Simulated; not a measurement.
**Sc: how well frozen cores do**

Does the method matter for Sc? The same cell, functional and mesh are run with all-electron LAPW, frozen-core PAW and datasets made for this crystal.

Method: DFT r²SCAN, scalar-relativistic.

**1. The starting structure**

The structure is tetragonal, space group P4/nmm (No. 129). The conventional cell has a = 5.423 Å, b = 5.423 Å, c = 3.435 Å, α = 90.00°, β = 90.00°, γ = 90.00°. Around Sc (site symmetry -4m2) lie 10 Sc at 3.15 to 3.44 Å. Around Sc (site symmetry 4mm) lie 10 Sc at 3.15 to 3.44 Å.

Structure file:

```cif
data_structure
_symmetry_space_group_name_H-M 'P4/nmm:1'
_symmetry_Int_Tables_number 129
_cell_length_a 5.4227
_cell_length_b 5.4227
_cell_length_c 3.4352
_cell_angle_alpha 90.000
_cell_angle_beta 90.000
_cell_angle_gamma 90.000
_cell_volume 101.01
loop_
_atom_site_label
_atom_site_type_symbol
_atom_site_symmetry_multiplicity
_atom_site_Wyckoff_symbol
_atom_site_fract_x
_atom_site_fract_y
_atom_site_fract_z
_atom_site_occupancy
Sc1 Sc 2 a 0.50000 0.50000 0.00000 1
Sc2 Sc 2 c 0.50000 0.00000 0.53266 1
```

The file gives the conventional cell by its symmetry; the runs use the cell typed in the input.

Structure from a Materials Project entry, not relaxed further.

Atoms are numbered in the order of the input: Sc1, Sc2, Sc3, Sc4.

**2. All-electron LAPW**

File input.yaml:

```yaml
crystal:
  lattice:
    - [5.422676, 0.0, 0.0]
    - [0.0, 5.422676, 0.0]
    - [0.0, 0.0, 3.435206]
  atoms:
    - { symbol: Sc, position: [0.5, 0.5, 0.0] }
    - { symbol: Sc, position: [0.0, 0.0, 0.0] }
    - { symbol: Sc, position: [0.5, 0.0, 0.532664] }
    - { symbol: Sc, position: [0.0, 0.5, 0.467336] }
kpoints:
  mp_grid: { grid: [7, 7, 11] }
  band_path:
    path:
      - [0.0, 0.0, 0.0]
      - [0.0, 0.5, 0.0]
      - [0.5, 0.5, 0.0]
      - [0.0, 0.0, 0.0]
      - [0.0, 0.0, 0.5]
      - [0.0, 0.5, 0.5]
      - [0.5, 0.5, 0.5]
      - [0.0, 0.0, 0.5]
      - [0.0, 0.5, 0.0]
    npoints: 14
scf:
  occupations: { method: fermi_dirac, width: 0.03 }
hamiltonian:
  xc: r2scan
  pseudopotentials: { kind: all_electron, lapw: { basis_error: 0.0005 } }
output:
  forces: true
  stress: true
  eigenvalues: true
  populations: true
  dos: { projected: true, de: 0.2, e_range: [-14, 8] }
```

Command:

```console
$ dft run input.yaml --threads 1 --pin off --max-ram 4096MiB --backend cpu --events-out ev --progress --plain --runs-dir out
```

Log, cut to the lines that bear on the results:

```text
Sc: projections on atomic orbitals take those of the free atom 1s2 2s2 2p6 3s2 3p6 3d1 4s2, of charge +0.00 (hamiltonian.pseudopotentials.projection_atoms)
LAPW: plane waves up to 7.088 Å⁻¹, error target 5.0e-4 eV per atom; small_component_spin mean_spin; Sc in spheres of 1.575 Å, 11 of its electrons in bands, Dirac shells []
[...]
Pseudopotentials: kind: all_electron
Pseudopotential: Sc, LAPW, valence charge 11, Koelling and Harmon's equation, gaussian nucleus
Functional definition: r2SCAN
[...]
Crystal: 4 atoms, lattice volume = 101.014 Å³
Basis set: ecut = 191.38800704824067 eV, 607 PW (Γ), exchange–correlation at level 3
Bands: 27, of which v1, the nominal top of the filled ones, is band 22 counted from 1 (21 counted from 0)
Symmetry: 16 space group operations
Space group: P4/nmm (ITA 129), of the structure as read, at distance tolerance 4.7e-5 Å
k-points: 60 of 539
[...]
SCF iter   1: F=—  HF=-83203.043201 eV  |F-HF|=—  |Δ(HF+E_count)|=         —  Δρ=1.81e-2  dr2=3.55e-1  dr2_τ=2.67e-2  ethr=8.46e-4  ⟨swp⟩=4.8  Hψ=12232  notcnv=0
[...]
the basis was enlarged: its passes take 7.2 MiB over the memory plan, 1 of 1 planned eigensolver slots
[...]
SCF iter  10: F=-83202.946330 eV  HF=-83202.946330 eV  |F-HF|=2.71e-9  |Δ(HF+E_count)|=   1.41e-8  Δρ=3.09e-6  dr2=1.44e-8  dr2_τ=3.18e-10  ethr=9.88e-11  ⟨swp⟩=3.0  Hψ=5628  notcnv=0
[...]
NSCF: frozen V_eff on 113 k-points
SCF converged after 10 iterations
Free energy (F): -83202.946330 eV
[...]
E sigma→0 (E₀):  -83202.933203 eV
Entropy (-TS):   -0.026253 eV (-6.563 meV/atom)
Fermi energy:    9.433503 eV
[...]
--- Forces (eV/Å), atoms counted from 1 ---
  atom   1  Sc     0.00000000     0.00000000    -0.00000000
  atom   2  Sc    -0.00000000     0.00000000     0.00000000
  atom   3  Sc     0.00000000     0.00000000    -0.16221078
  atom   4  Sc    -0.00000000     0.00000000     0.16221078
[...]
--- Stress (GPa, compression-positive) ---
       -1.151443      -0.000000       0.000000
       -0.000000      -1.151443       0.000000
        0.000000       0.000000       0.880594
  P = ⅓ Tr σ = -0.4741 GPa (-4.741 kbar)
--- Band table (eV; the first three rows and the last of 60) ---
  k-point 0: bands = ["-42.4108", "-42.3612", "-42.3520", "-42.3123", "-20.2168", "-20.2168", "-20.1215", "-20.1215", "-19.9994", "-19.9004", "-19.8901", "-19.8417", "-19.8417", "-19.8258", "-19.8258", "-19.8026", "3.8872", "7.5380", "7.5430", "8.0348", "8.3149", "9.3017", "9.3017", [...]
--- Löwdin populations: 4 sites ---
  site symbol       q [e]
     0     Sc     20.8040
     1     Sc     20.8040
     2     Sc     20.8123
     3     Sc     20.8123
  spilling = 0.009137 (of n_electrons = 84.000000)
```

It took 63 s on 1 thread, shared host.

In short: pressure -0.47 GPa; no gap; largest force 0.162 eV/Å.

Levels at the path's labelled points, in eV from the Fermi level:

```csv
point,band 19,band 20,band 21,band 22,band 23,band 24,band 25
Γ,-1.89,-1.40,-1.12,-0.13,-0.13,1.07,1.07
X,-1.01,-1.01,-0.90,-0.90,0.70,0.70,1.48
M,-2.86,-2.86,0.45,0.45,0.49,0.49,1.50
Γ,-1.89,-1.40,-1.12,-0.13,-0.13,1.07,1.07
Z,-0.33,-0.33,-0.31,-0.31,-0.01,0.00,0.72
R,-1.44,-1.44,-0.26,-0.26,0.06,0.06,0.41
A,-1.75,-1.75,0.09,0.09,0.20,0.20,0.48
Z,-0.33,-0.33,-0.31,-0.31,-0.01,0.00,0.72
X,-1.01,-1.01,-0.90,-0.90,0.70,0.70,1.48
```

**3. Frozen-core PAW**

Changes to input.yaml since step 2:

```diff
@@ -28,3 +28,3 @@
   xc: r2scan
-  pseudopotentials: { kind: all_electron, lapw: { basis_error: 0.0005 } }
+  pseudopotentials: { kind: paw }
 output:
@@ -33,3 +33,9 @@
   eigenvalues: true
+  efg: { contact_densities: true }
   populations: true
+  bader: true
   dos: { projected: true, de: 0.2, e_range: [-14, 8] }
+  write_density: true
+  write_potential: true
+  elf: true
+  volumetric_format: npy
```

Command:

```console
$ dft run input.yaml --threads 1 --pin off --max-ram 4096MiB --backend cpu --events-out ev --progress --plain --runs-dir out
```

Log:

```text
Engine: dft
Pseudopotentials: kind: paw
Pseudopotential: Sc, paw, valence charge 11, recommended cutoff 500 eV (meta_gga)
[... 1 set-up line as earlier in the session ...]
  parameter k0 = 0.174
  parameter k1 = 0.065
  parameter a1 = 4.9479
  exchange = r2scan_x(k0 = k0, k1 = k1, a1 = a1)
  correlation = r2scan_c
Crystal: 4 atoms, lattice volume = 101.014 Å³
Basis set: ecut = 500 eV, 2545 PW (Γ), exchange–correlation on 160×160×108 points (64 copies of the dense FFT grid, shifted against one another)
Bands: 27, of which v1, the nominal top of the filled ones, is band 22 counted from 1 (21 counted from 0)
[... 2 set-up lines as earlier in the session ...]
k-points: 60 of 539
Non-local potential: Sc, projectors of the file, l = 0: 3, l = 1: 2, l = 2: 3, l = 3: 1
PAW form: soft (Blöchl's): semilocal exchange-correlation on the pseudo side does not see the compensation charge
PAW frozen core: Sc, regenerated for the run's functional (the file was generated under x = pbe(κ = 0.804, μ = 0.2195149727645171), c = pbe(β = 0.06672455060314922))
PAW one-centre angular grid: Sc, 590 points (default); XC on 160 Gauss nodes
Initial density: superposition of atomic densities (neutral atoms: chi_scale 0, normalization atom), corrected by the library's trained network
Initial wavefunctions: pseudopotential atomic-orbital guess
Functional: x = r2scan, c = r2scan; τ floored in thin density (d = 2e-4 eV/Å³)
SCF iter   1: F=—  HF=-8561.874103 eV  |F-HF|=—  |Δ(HF+E_count)|=         —  Δρ=1.24e-2  dr2=1.66e-1  dr2_τ=1.05e-2  ethr=1.77e-3  ⟨swp⟩=5.0  Hψ=6619  notcnv=0
preconditioner: auto → Kerker (q_TF=auto, 2.375 Å⁻¹)  [metal: Δε(μ)=0.014 eV  Ē_g=2.249 eV  σ=0.030 eV  W_gap=0.11  n_scr=22 (ndim 8)  ℏωp=12.8 eV  f_vac=0.000  D(μ)=8.98/eV (n_scr^D=112)]
SCF iter   2: F=—  HF=-8561.933592 eV  |F-HF|=—  |Δ(HF+E_count)|=   5.95e-2  Δρ=6.03e-3  dr2=4.48e-2  dr2_τ=1.06e-3  ethr=3.78e-4  ⟨swp⟩=2.8  Hψ=3589  notcnv=0
SCF iter   3: F=—  HF=-8561.924005 eV  |F-HF|=—  |Δ(HF+E_count)|=   9.59e-3  Δρ=1.44e-3  dr2=1.82e-3  dr2_τ=2.25e-4  ethr=1.02e-4  ⟨swp⟩=3.0  Hψ=3112  notcnv=0
SCF iter   4: F=—  HF=-8561.924796 eV  |F-HF|=—  |Δ(HF+E_count)|=   7.91e-4  Δρ=4.46e-4  dr2=2.41e-4  dr2_τ=4.15e-6  ethr=4.14e-6  ⟨swp⟩=3.1  Hψ=2943  notcnv=0
SCF iter   5: F=—  HF=-8561.924839 eV  |F-HF|=—  |Δ(HF+E_count)|=   4.26e-5  Δρ=1.21e-4  dr2=2.23e-5  dr2_τ=1.12e-6  ethr=5.47e-7  ⟨swp⟩=2.2  Hψ=2193  notcnv=0
SCF iter   6: F=—  HF=-8561.924841 eV  |F-HF|=—  |Δ(HF+E_count)|=   1.74e-6  Δρ=6.96e-5  dr2=7.33e-6  dr2_τ=4.14e-7  ethr=5.07e-8  ⟨swp⟩=2.9  Hψ=2805  notcnv=0
SCF iter   7: F=—  HF=-8561.924840 eV  |F-HF|=—  |Δ(HF+E_count)|=   2.15e-7  Δρ=2.74e-5  dr2=1.10e-6  dr2_τ=1.28e-8  ethr=1.67e-8  ⟨swp⟩=1.9  Hψ=1846  notcnv=0
SCF iter   8: F=-8561.924840 eV  HF=-8561.924840 eV  |F-HF|=2.71e-8  |Δ(HF+E_count)|=   1.47e-8  Δρ=5.80e-6  dr2=5.32e-8  dr2_τ=8.41e-10  ethr=2.27e-10  ⟨swp⟩=5.8  Hψ=9510  notcnv=0
SCF 1 converged in 8 iterations: F = -8561.924840 eV  dr2 = 5.32e-8
NSCF: frozen V_eff on 113 k-points
SCF converged after 8 iterations
Free energy (F): -8561.924840 eV
Harris-Foulkes:  -8561.924840 eV  (|F-HF|=2.71e-8)
Internal energy: -8561.898578 eV  (E = F + TS)
E sigma→0 (E₀):  -8561.911709 eV
Entropy (-TS):   -0.026262 eV (-6.566 meV/atom)
Fermi energy:    9.131904 eV
--- Per-component energies (eV) ---
  E_band       = -736.292519
  E_kinetic    = 1038.076100
  E_local      = -3395.898390  (includes V_loc(G=0)·N_el)
  E_nonlocal   = 326.635716
  E_hartree    = 1153.045649
  E_xc         = -398.961820
  E_vxc        = -563.614107  (∫ρ·V_xc dr)
  E_paw        = -3855.314472  (= ΣΔE_a)
  E_vpaw       = -484.650979  (= ΣTr[D̂ρ^β])
  E_aug_tail   = 0.000020  (compensation charges beyond the density's cutoff)
  E_vtau       = 37.072142  (kinetic-family band-sum trace: ∫τ·v_τ [+ j·A + Jᵃ·Aᵃ] dr)
  E_ewald      = -3428.527413
  E_core_change = -0.953968  (= ΣΔE_core)
  E_smearing   = -0.026262  (= −TS)
  E_closure    = 0.000000  (closes the sum)
  Σ components = -8561.924840   (vs F -8561.924840, Δ=0.00e0)
--- Forces (eV/Å), atoms counted from 1 ---
  atom   1  Sc     0.00000000     0.00000000     0.00000000
  atom   2  Sc    -0.00000000     0.00000000     0.00000000
  atom   3  Sc     0.00000000     0.00000000    -0.16198390
  atom   4  Sc    -0.00000000     0.00000000     0.16198390
  max |Σ_I F_I| component: 0.00e0 eV/Å
--- Stress (GPa, compression-positive) ---
       -1.149241      -0.000000       0.000000
       -0.000000      -1.149241       0.000000
        0.000000       0.000000       0.886154
  P = ⅓ Tr σ = -0.4708 GPa (-4.708 kbar)
--- PAW observables at the nuclei: V_zz in 10²¹ V/m², potentials from the cell's mean, atoms counted from 1 ---
  atom   1  Sc V_zz =    +0.499835   η = 0.0000   by run symmetry: allowed
            electrostatic potential = -2367.158242 V   contact ρ = 48505.839988 e/Å³
  atom   2  Sc V_zz =    +0.499835   η = 0.0000   by run symmetry: allowed
            electrostatic potential = -2367.158242 V   contact ρ = 48505.839988 e/Å³
  atom   3  Sc V_zz =    +0.551117   η = 0.0000   by run symmetry: allowed
            electrostatic potential = -2367.155828 V   contact ρ = 48505.724766 e/Å³
  atom   4  Sc V_zz =    +0.551117   η = 0.0000   by run symmetry: allowed
            electrostatic potential = -2367.155828 V   contact ρ = 48505.724766 e/Å³
--- Band table (eV; the first three rows and the last of 60) ---
  k-point 0: bands = ["-42.7046", "-42.6547", "-42.6453", "-42.6054", "-20.5107", "-20.5107", "-20.4154", "-20.4154", "-20.2931", "-20.1944", "-20.1840", "-20.1361", "-20.1361", "-20.1202", "-20.1202", "-20.0967", "3.5901", "7.2386", "7.2436", "7.7335", "8.0135", "9.0006", "9.0006", "10.2058", "10.2058", "10.3360", "11.0860"]
  k-point 1: bands = ["-42.7018", "-42.6538", "-42.6445", "-42.6064", "-20.5022", "-20.5022", "-20.4092", "-20.4092", "-20.3002", "-20.2052", "-20.1949", "-20.1406", "-20.1406", "-20.1266", "-20.1266", "-20.1119", "3.7221", "7.3628", "7.3687", "7.8133", "8.0717", "8.9549", "8.9549", "10.1060", "10.1060", "10.3885", "11.0256"]
  k-point 2: bands = ["-42.6939", "-42.6515", "-42.6422", "-42.6095", "-20.4774", "-20.4774", "-20.3913", "-20.3913", "-20.3179", "-20.2341", "-20.2237", "-20.1545", "-20.1545", "-20.1534", "-20.1451", "-20.1451", "4.1083", "7.7107", "7.7209", "8.0495", "8.1936", "8.8474", "8.8474", "9.8432", "9.8432", "10.5432", "10.8732"]
  k-point 59: bands = ["-42.6473", "-42.6463", "-42.6371", "-42.6362", "-20.4871", "-20.4827", "-20.4810", "-20.4760", "-20.2724", "-20.2648", "-20.2591", "-20.2505", "-20.1520", "-20.1469", "-20.1457", "-20.1406", "7.2459", "7.4197", "7.4235", "7.4643", "9.2035", "9.2393", "9.3447", "9.3892", "9.5385", "9.5582", "9.6669"]
--- Löwdin populations: 4 sites ---
  site symbol       q [e]
     0     Sc     10.8028
     1     Sc     10.8028
     2     Sc     10.8112
     3     Sc     10.8112
  spilling = 0.017549 (of n_electrons = 44.000000)
--- Bader charges: 4 sites ---
  site symbol  charge [e]  shift [e]
     0     Sc     -0.0390     0.0000
     1     Sc     -0.0391     0.0000
     2     Sc      0.0392     0.0000
     3     Sc      0.0389     0.0000
  estimated error of the sums over rays = 8.5e-4 e
```

It took 73 s on 1 thread, shared host.

In short: pressure -0.47 GPa; no gap; largest force 0.162 eV/Å; Vzz Sc1 0.50 (η = 0.00), Sc3 0.55 (η = 0.00) (10²¹ V/m²).

```csv
atom,Bader charge (e),basin volume (Å³)
Sc1,-0.04,25.58
Sc3,+0.04,24.92
```

Density in a lattice plane of the grid's cell (edges 5.42 and 3.44 Å, at 0.000 of the third edge), which holds Sc.

Ten even steps from ' ' (0.10 e/Å³) to '@' (7.32 e/Å³):
```
@@%%++::                                  ::++%%
==--::                                      ::--
..                    ..::..                    
                  ..--++**++--..                
                  ::**@@@@@@**::                
                  ::**@@@@@@**::                
                  ..==**##**==..                
                    ..::::::..                  
..                                              
==--::                                      ::--
@@%%++::                                  ::++%%
@@@@**--                                  --**@@
```
Columns run along the first of these edges and rows up along the second, over one cell in 24 and 12 even steps from the bottom left corner. Atoms in the plane (fractional): Sc at (0.00, 0.00), Sc at (0.50, 0.53).

ELF in the same plane.

Values, 8 rows by 12 columns:
```
0.61 0.71 0.19 0.11 0.24 0.15 0.15 0.15 0.24 0.11 0.19 0.71
0.51 0.27 0.07 0.11 0.07 0.43 0.65 0.43 0.07 0.11 0.07 0.27
0.19 0.23 0.33 0.11 0.25 0.71 0.39 0.71 0.25 0.11 0.33 0.23
0.53 0.57 0.56 0.14 0.34 0.65 0.04 0.65 0.34 0.14 0.56 0.57
0.19 0.23 0.36 0.18 0.13 0.66 0.74 0.66 0.13 0.18 0.36 0.23
0.51 0.27 0.08 0.21 0.11 0.16 0.32 0.16 0.11 0.21 0.08 0.27
0.61 0.70 0.19 0.17 0.44 0.33 0.26 0.33 0.44 0.17 0.19 0.70
0.00 0.63 0.36 0.14 0.55 0.53 0.47 0.53 0.55 0.14 0.36 0.63
```
Columns run along the first of these edges and rows up along the second, over one cell in 12 and 8 even steps from the bottom left corner. Atoms in the plane (fractional): Sc at (0.00, 0.00), Sc at (0.50, 0.53).

Both are smooth fields of the valence electrons: close to the nuclei they are not physical.

Maxima of ELF outside the ion cores: 0.71 between the atoms, 1.9 Å from Sc.

[end of part 1 of 2]
